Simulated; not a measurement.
**CuO (Cccm): electronic heat capacity and spin susceptibility from the density of states**

Level of theory: DFT PBE, scalar-relativistic, plane waves, PAW.

Cutoff 420 eV; k points 14×14×8 on the computed 4-atom cell (Γ-centred); Gaussian smearing, width 0.10 eV; no spin polarisation.

Relaxed cell: Cccm, a = 4.164 Å, b = 4.175 Å, c = 5.152 Å, α = 90.00°, β = 90.00°, γ = 90.00°, 4 atoms in the primitive cell. This form isn't the usual stable structure of the compound.

The density of states at the Fermi level is 2.177 states/eV in the cell of 4 atoms (2 formula units; both spins, tetrahedra on a 21×21×12 mesh).

Problem. What Sommerfeld coefficient and Pauli susceptibility does this give?

Solution. Per formula unit N(E_F) = 1.089 states/eV. γ = (π²/3) k_B² N(E_F) N_A = 2.357 mJ/(mol K²) per state/eV, so γ = 2.6 mJ/(mol K²), a mole of formula units. χ_P = μ_B² N(E_F) N_A = 3.23×10⁻⁵ emu/mol per state/eV gives 3.5×10⁻⁵ emu/mol. This is the bare band result: a measured γ of the same phase is as a rule larger by a factor 1 + λ from phonons and spin fluctuations, the spin part of χ is larger by the Stoner factor, and a measured χ also holds orbital and core terms. N(E_F) at one energy is sensitive to the mesh where the density of states has sharp peaks.

Spin polarisation was left out, and a magnetic state may lie lower.

A ferromagnetic start lost its moments in a first run, so spin was left out; other magnetic orders weren't tried.

A run of the PBE single point behind this (4 atoms in its input) took 5.9 min on one thread of Intel Xeon Platinum 8259CL (Skylake/Cascade Lake), with a peak memory of 2.3 GiB. Launch command: `dft run input.yaml --threads 1 --pin off --max-ram 2560MiB --backend cpu --events-out ev --progress --plain --runs-dir out`. The host was shared with other jobs. The program was a development build.
